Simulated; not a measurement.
## Relaxing KCNO

Theory: DFT PBE, scalar-relativistic, plane waves, PAW. Cutoff 420 eV, Γ-centred k mesh, Gaussian smearing, no spin polarisation in the final step.

This is the end of a relaxation of cell and atoms.

```xyz
8
Lattice="0.0000 4.2291 4.3991 3.5910 0.0000 4.3991 3.5910 4.2291 0.0000" Properties=species:S:1:pos:R:3 pbc="T T T"
K     1.7955    2.1145    2.1996
K     5.3865    6.3436    6.5987
C     0.0000    0.0000    0.0000
C     3.5910    4.2291    4.3991
N     3.5910    4.2291    3.1513
N     3.5910    4.2291    5.6470
O     3.5910    7.2886    4.3991
O     3.5910    1.1695    4.3991
```

Energies over the elements count from the elements' standard structures at the same level (N₂, O₂ as molecules), with no empirical corrections.

(1) What space group does it have?

(2) What is its formation energy per atom?

(3) Is it a metal?

## Answers

(1) Fmmm (No. 69). Conventional cell: a = 7.182 Å, b = 8.458 Å, c = 8.798 Å. K is coordinated by 4 N at 2.93 Å and 4 O at 2.99 Å (next C at 3.54 Å); around C on Wyckoff site a (1 atom of the primitive cell) lie 2 O at 1.17 Å; C on Wyckoff site b (1 atom of the primitive cell) is coordinated by 2 N at 1.25 Å; N has 1 C at 1.25 Å.

(2) -0.751 eV/atom.

(3) No, the gap on the 6×6×6 mesh is 2.06 eV.

The final run used a 6×6×6 mesh on its 8-atom cell and 0.02 eV smearing.

Cost: 3 runs of about 1.1 core-minutes in all, on Arm Neoverse V1 (shared hosts).